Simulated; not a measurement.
ZrO2:

```xyz
6
Lattice="3.5961 0.0000 0.0000 0.0000 3.5961 0.0000 0.0000 0.0000 5.1770" Properties=species:S:1:pos:R:3 pbc="T T T"
Zr    1.7980    1.7980    2.5885
Zr    0.0000    0.0000    0.0000
O     1.7980    0.0000    4.1261
O     1.7980    0.0000    1.5376
O     0.0000    1.7980    3.6394
O     0.0000    1.7980    1.0509
```

```yaml
Program: an electronic-structure code
Task: relaxation of cell and atoms
Functional: PBE
Potentials_or_basis: built-in PAW
Cutoff: "420 eV (not typed: the program's choice for these potentials)"
k_mesh: 7 × 7 × 5
Occupations: fermi-dirac, width 0.05 eV
Spin: no spin polarisation
```

At the start: volume 11.16 Å³/atom.

How do energy, volume and symmetry change on relaxing?

It ends after 8 steps and the volume is 11.54 Å³/atom (+3.4 %); space group P4_2/nmc (No. 137, to 0.05 Å).

The path:
```
step  energy change (eV)  largest force (eV/Å)  volume (Å³)
   1              0.0000                0.0408        66.95
   2             -0.0200                0.1528        68.95
   3             -0.0236                0.0888        68.90
   4             -0.0302                0.0076        69.06
   5             -0.0301                0.0010        69.11
   6             -0.0426                0.0025        69.11
   7             -0.0421                0.0004        69.25
   8             -0.0429                0.0005        69.25
```

Final structure:
```cif
data_structure
_symmetry_space_group_name_H-M 'P 1'
_symmetry_Int_Tables_number 1
_cell_length_a 3.6210
_cell_length_b 3.6210
_cell_length_c 5.2818
_cell_angle_alpha 90.000
_cell_angle_beta 90.000
_cell_angle_gamma 90.000
_cell_volume 69.25
loop_
_atom_site_label
_atom_site_type_symbol
_atom_site_fract_x
_atom_site_fract_y
_atom_site_fract_z
_atom_site_occupancy
Zr1 Zr 0.50000 0.50000 0.50000 1
Zr2 Zr 0.00000 0.00000 0.00000 1
O1 O 0.50000 0.00000 0.80715 1
O2 O 0.50000 0.00000 0.30715 1
O3 O 0.00000 0.50000 0.69285 1
O4 O 0.00000 0.50000 0.19285 1
```

Caveat: the plane-wave basis is chosen anew once the cell has moved, so the energies of steps on either side of that aren't comparable; the pressure holds a Pulay correction of +0.7 GPa for the finite cutoff.

The PBE cell relaxation behind this (6 atoms in its input) took 59 s of wall time on 2 threads of Intel Xeon at 2.5 GHz (Skylake/Cascade Lake), with a peak memory of 0.4 GiB. Command: `dft run input.yaml --threads 2 --pin off --max-ram 5632MiB --backend cpu --events-out ev --progress --plain --runs-dir out`. The host was shared with other jobs. The program was a development build.
